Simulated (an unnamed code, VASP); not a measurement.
One calculation of TlCl, two programs

File run.py:

```python
from ase.calculators.vasp import Vasp
from ase.filters import UnitCellFilter
from ase.io import read
from ase.optimize import LBFGS

atoms = read('TlCl.xyz')
calc = Vasp(
    directory='calc',
    xc='pbe',
    pp='PBE',
    setups='minimal',
    pp_version='54',
    prec='Accurate',
    encut=580,
    ediff=1e-06,
    ismear=-5,
    sigma=0.05,
    lreal=False,
    lasph=True,
    nelm=60,
    algo='Fast',
    isif=2,
    lwave=False,
    lcharg=False,
    ivdw=12,
    kpts=[7, 7, 7],
    gamma=True,
)
atoms.calc = calc
opt = LBFGS(UnitCellFilter(atoms), trajectory='relax.traj')
converged = opt.run(fmax=0.01, steps=40)
print('converged:', converged)

print('energy (eV):', atoms.get_potential_energy())
print('free energy (eV):', atoms.get_potential_energy(force_consistent=True))
print('forces (eV/A):')
print(atoms.get_forces())
print('stress (eV/A^3, Voigt):', atoms.get_stress())
print('Fermi level (eV):', calc.get_fermi_level())
print('cell (A, degrees):', atoms.cell.cellpar())
print('volume (A^3):', atoms.get_volume())
print('scaled positions:')
print(atoms.get_scaled_positions())
```

File TlCl.xyz:

```xyz
2
Lattice="3.8340000000 0.0000000000 0.0000000000 0.0000000000 3.8340000000 0.0000000000 0.0000000000 0.0000000000 3.8340000000" Properties=species:S:1:pos:R:3 pbc="T T T"
Tl     0.0000000000      0.0000000000      0.0000000000
Cl     1.9170000000      1.9170000000      1.9170000000
```

The input input.yaml:

```yaml
crystal:
  lattice:
    - [3.834, 0.0, 0.0]
    - [0.0, 3.834, 0.0]
    - [0.0, 0.0, 3.834]
  atoms:
    - { symbol: Tl, position: [0.0, 0.0, 0.0] }
    - { symbol: Cl, position: [0.5, 0.5, 0.5] }
hamiltonian:
  xc: pbe
  pseudopotentials: { kind: paw }
  dispersion: d3bj
kpoints:
  mp_grid: { grid: [7, 7, 7] }
scf:
  occupations: { method: tetrahedron }
output:
  forces: true
  stress: true
relax:
  f_tol: 0.01
  max_steps: 40
  cell: { stress_tol: 0.05 }
```

Alike in both runs: task relaxation of cell and atoms; functional PBE; dispersion D3(BJ); k mesh 7 × 7 × 7; occupations tetrahedron; no spin polarisation.

|  | VASP | unnamed code |
| --- | --- | --- |
| version | VASP 6.6.1 | unnamed code |
| potentials or method | VASP PAW PBE potentials, release 54 (Tl, Cl) | unnamed-code PAW |
| plane-wave cutoff (eV) | 580 | 420 |
| valence electrons in the cell | 10 | 20 |

VASP gave:

```
gap on the k mesh at the Fermi level, each at its own relaxed structure (eV) : 2.55
relaxed volume (Å³/atom)                                                     : 28.35
relaxed cell length with the largest relative difference (Å)                 : 3.842
energy change over the relaxation (meV/atom)                                 : 0
```

Problem. Estimate the unnamed code's values.

Solution. gap on the k mesh at the Fermi level, each at its own relaxed structure (eV): 2.62; relaxed volume (Å³/atom): 30.06; relaxed cell length with the largest relative difference (Å): 3.918; energy change over the relaxation (meV/atom): -18.

One of these differences is far larger than is usual between the two programs; its cause wasn't traced. The two sets of potentials don't hold the same shells in valence.

Caveats: spin-orbit coupling is left out, which as a rule narrows the gap of such compounds by several tenths of an eV; an odd mesh through Γ misses points on the zone boundary, where band edges often lie (VASP); odd divisions of the mesh miss points on the zone boundary, where band edges often lie, so the gap on the mesh can be too wide (unnamed code); the plane-wave basis is chosen anew once the cell has moved, so the energies of steps on either side of that aren't comparable (unnamed code); with tetrahedron occupations forces and stress needn't match the slope of the energy (unnamed code). Zero-point motion and thermal expansion aren't in these numbers.

How long it took:

|  | VASP | unnamed code |
| --- | --- | --- |
| wall time | not given | 3.9 s |
| run on | 1 core | 2 threads |
| processor | Intel Xeon 6975P-C (Granite Rapids) | Arm Neoverse V2 |
| launch command | `python run.py` | `dft run input.yaml --threads 2 --pin off --max-ram 5632MiB --backend cpu --events-out ev --progress --plain --runs-dir out` |

Each time is that of a single run on a host shared with other jobs, which can slow it. The unnamed code's time covers its whole relaxation, of 8 steps. The unnamed code was a development build.
